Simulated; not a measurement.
**HgPd: what symmetry allows forces and stress to be**

```yaml
crystal:
  lattice:
    - [3.06604, -0.12120, 0.00000]
    - [-0.12120, 3.14321, 0.00000]
    - [0.00000, 0.00000, 3.97913]
  atoms:
    - { symbol: Hg, position: [0.00000, 0.00000, 0.01625] }
    - { symbol: Pd, position: [0.50000, 0.50000, 0.48375] }
```

Computed with DFT PBE, scalar-relativistic, plane waves, PAW.

Plane waves to 420 eV, a k mesh through Γ of 12×12×10 on the computed 2-atom cell and Gaussian smearing (0.10 eV); no spin polarisation.

This distorted cell has space group P2, with 2 operations.

Problem. Without a calculation: in which directions can each atom feel a force?

Solution. A force must be left unchanged by every operation that keeps its atom in place, so it lies in the space that those operations leave fixed. Atoms that the group maps onto each other feel forces of one size.
```json
{"atom": "Hg1", "site symmetry": "2", "operations at the site": "2", "equivalent to atom": "1", "allowed force (Cartesian)": "along (0.00, 0.00, 1.00)"}
{"atom": "Pd2", "site symmetry": "2", "operations at the site": "2", "equivalent to atom": "2", "allowed force (Cartesian)": "along (0.00, 0.00, 1.00)"}
```

That leaves 2 independent force components of 6, tied by 1 condition that the forces sum to zero, so 1 remains. A relaxation in this cell that keeps the symmetry moves the atoms in these directions alone.

Problem. And the stress tensor?

Solution. It must be invariant under the point group, which leaves 4 independent components: yz, xz vanish.

Problem. Do the computed values obey this?

Solution. Yes. Forces (eV/Å):
```
Hg1  0.000  0.000 -0.516
Pd2  0.000  0.000  0.516
```

Stress (GPa, compression positive, xx yy zz yz xz xy): -3.44 -5.13 -5.50 0.00 0.00 1.58. The program imposes the same operations on density, forces and stress, so this confirms the analysis and is no independent test of the calculation.

Spin–orbit coupling is left out, which can shift energies with elements as heavy as these.

Cost: the PBE single point behind this (2 atoms in its input) took 45 s (wall time) on one thread (processor not recorded). Launch command: `dft run input.yaml --threads 1 --pin off --max-ram 1331MiB --backend cpu --events-out ev --progress --plain --runs-dir out`. The program was a development build.
